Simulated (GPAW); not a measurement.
Runs of GPAW 26.7.0 on SiO2. The structure is tetragonal, space group P4_2/mnm (No. 136). The conventional cell has a = 4.233 Å, b = 4.233 Å, c = 2.693 Å, α = 90.00°, β = 90.00°, γ = 90.00°. Around Si (site symmetry mmm) lie 6 O at 1.78 to 1.84 Å. Around O (site symmetry m2m) lie 3 Si at 1.78 to 1.84 Å. The cell comes from a database or a generator and needn't be the stable form of this composition.

| task | level | potentials or basis | k mesh | ranks | band path | band points | gap on the mesh (eV) | pressure (GPa) | V0 of scaled cells (Å³/atom) | B0 (GPa) | largest force (eV/Å) |
| --- | --- | --- | --- | --- | --- | --- | --- | --- | --- | --- | --- |
| equation of state | PBEsol | PAW data sets generated in the run's folder for this functional, pw | 6 × 6 × 10 | 4 | - | - | - | - | (b) | 316 | - |
| band structure | r2SCAN | GPAW PAW data sets (gpaw-data 1.2.1), pw | 5 × 5 × 8 | - | GXMGZRAZ,XR,MA | 60 | 6.08 | (d) | - | - | 0.04 |
| band structure | LDA | the program's PAW data sets (release 1.2.1) made for this functional, pw | 5 × 5 × 8 | - | GXMGZRAZ,XR,MA | 60 | 5.04 | -10.0 | - | - | 0.04 |
| single point | PBE | GPAW PAW data sets (gpaw-data 1.2.1), pw | 6 × 6 × 10 | - | - | - | 5.07 | 3.6 | - | - | 0.09 |
| equation of state | PBE | GPAW PAW data sets (gpaw-data 1.2.1), pw | 6 × 6 × 10 | - | - | - | - | - | (c) | 298 | - |
| equation of state | LDA | the program's PAW data sets (release 1.2.1) made for this functional, pw | 5 × 5 × 8 | - | - | - | - | - | 7.80 | 336 | - |
| single point | TB-mBJ | GPAW PAW data sets for LDA (gpaw-data 1.2.1), pw | 6 × 6 × 8 | - | - | - | (a) | - | - | - | - |
| band structure | PBEsol | PAW data sets generated in the run's folder for this functional, pw | 5 × 5 × 8 | - | GXMGZRAZ,XR,MA | 60 | 5.02 | -2.8 | - | - | 0.06 |

Alike in all rows: no spin polarisation; cell as given; cutoff (eV) 800; smearing fermi-dirac 0.05 eV.

Fill in the values left out.

(a) 6.84; (b) 7.98; (c) 8.15; (d) -6.4.

Caveats: the cell was scaled at fixed shape and fractional positions, which overstates the stiffness of a crystal with free parameters, most of all of layers and chains (some runs); the PAW data sets were made with another functional, which shifts forces and pressure a little (some runs); a model potential gives levels but no total energy (some runs).

A k mesh can miss the band edges.

Not every run made on this cell is shown here.

Timing: 8 timed runs behind this (inputs of 6 atoms) needed 69 s to 8.1 min of wall time each (median 4.1 min), on 1 to 4 threads or MPI ranks of various Arm Neoverse and Intel Xeon processors. For example: PBE single point, 69 s on one thread; LDA band structure, 1.9 min on one thread; r2SCAN band structure, 4 min on one thread; TB-mBJ single point, 4.3 min on one thread; LDA equation of state, 6.2 min on one thread; PBE equation of state, 8.1 min on one thread. Each time covers all that its run computed. The hosts were shared with other jobs, which can slow a run.
